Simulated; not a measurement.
# MgRh: computed DOS

```cif
data_structure
_symmetry_space_group_name_H-M 'Pm-3m'
_symmetry_Int_Tables_number 221
_cell_length_a 3.0992
_cell_length_b 3.0992
_cell_length_c 3.0992
_cell_angle_alpha 90.000
_cell_angle_beta 90.000
_cell_angle_gamma 90.000
_cell_volume 29.77
loop_
_atom_site_label
_atom_site_type_symbol
_atom_site_symmetry_multiplicity
_atom_site_Wyckoff_symbol
_atom_site_fract_x
_atom_site_fract_y
_atom_site_fract_z
_atom_site_occupancy
Mg1 Mg 1 a 0.00000 0.00000 0.00000 1
Rh1 Rh 1 b 0.50000 0.50000 0.50000 1
```

The runs use the primitive cell with vectors (3.099, 0.000, 0.000), (0.000, 3.099, 0.000), (0.000, 0.000, 3.099) Å, to which the k mesh refers.

The cell is COD entry 1539836, as deposited and not checked against the literature; nothing was relaxed.

Spin polarisation is left out, and whether a magnetic state lies lower isn't shown here.

These are results of an electronic-structure code, DFT, PBE, all-electron LAPW, scalar-relativistic, not measurements.

Numerical set-up: a Γ-centred 13×13×13 k mesh, Fermi–Dirac smearing of 0.05 eV, basis error target 0.25 meV/atom, no spin polarisation.

States per eV and cell, averaged over 0.4 eV, from -7.0 to 6.8 eV, with energies (bin centres) from the Fermi level; empty bins are left out. The partial columns, the largest 3 alone, are projections on Löwdin-orthogonalised atomic shells (those that the program's projection atoms carry: the occupied ones and, for some elements, an empty d or f shell; other empty shells have no column), summed over atoms of an element. Weights on diffuse s and p shells depend on that basis and aren't pure angular character.

| E (eV) | total | Rh 4d | Rh 5s | Mg 3s |
| --- | --- | --- | --- | --- |
| -6.9 | 0.03 | 0.00 | 0.02 | 0.01 |
| -6.5 | 0.11 | 0.00 | 0.06 | 0.05 |
| -6.1 | 0.17 | 0.00 | 0.09 | 0.07 |
| -5.7 | 0.22 | 0.01 | 0.11 | 0.09 |
| -5.3 | 0.28 | 0.01 | 0.14 | 0.11 |
| -4.9 | 0.34 | 0.03 | 0.16 | 0.14 |
| -4.5 | 0.45 | 0.07 | 0.20 | 0.16 |
| -4.1 | 0.65 | 0.17 | 0.27 | 0.20 |
| -3.7 | 1.64 | 0.92 | 0.27 | 0.43 |
| -3.3 | 1.11 | 0.81 | 0.06 | 0.22 |
| -2.9 | 1.37 | 1.03 | 0.15 | 0.15 |
| -2.5 | 4.51 | 3.82 | 0.32 | 0.23 |
| -2.1 | 2.58 | 2.37 | 0.07 | 0.03 |
| -1.7 | 1.50 | 1.38 | 0.02 | 0.01 |
| -1.3 | 3.61 | 3.40 | 0.07 | 0.03 |
| -0.9 | 3.95 | 3.68 | 0.11 | 0.08 |
| -0.5 | 3.50 | 3.13 | 0.13 | 0.13 |
| -0.1 | 1.78 | 1.43 | 0.09 | 0.14 |
| 0.3 | 0.86 | 0.53 | 0.08 | 0.12 |
| 0.7 | 0.51 | 0.25 | 0.07 | 0.08 |
| 1.1 | 0.27 | 0.08 | 0.06 | 0.05 |
| 1.5 | 0.30 | 0.08 | 0.06 | 0.03 |
| 1.9 | 0.96 | 0.40 | 0.29 | 0.06 |
| 2.3 | 0.78 | 0.25 | 0.21 | 0.08 |
| 2.7 | 0.67 | 0.17 | 0.15 | 0.09 |
| 3.1 | 0.59 | 0.12 | 0.11 | 0.08 |
| 3.5 | 0.53 | 0.08 | 0.09 | 0.07 |
| 3.9 | 0.47 | 0.06 | 0.07 | 0.06 |
| 4.3 | 0.38 | 0.04 | 0.05 | 0.05 |
| 4.7 | 0.34 | 0.03 | 0.06 | 0.04 |
| 5.1 | 0.44 | 0.04 | 0.13 | 0.03 |
| 5.5 | 0.46 | 0.03 | 0.12 | 0.04 |
| 5.9 | 0.54 | 0.04 | 0.12 | 0.08 |
| 6.3 | 0.70 | 0.05 | 0.14 | 0.13 |
| 6.7 | 0.69 | 0.04 | 0.11 | 0.12 |

(1) Which of the resolved shells contributes most within 0.3 eV of the Fermi level?

(2) Where is the centre of the filled Rh 4d states between -14 eV and the top of the filled states?

Answers

(1) Rh 4d, with 77 % of all states there; Mg 3s follows with 9 %.

(2) -1.64 eV from the Fermi level.

Run time: the run behind this (2 atoms in its input) needed 25 s of wall time on one thread (processor not recorded). The program was a development build.
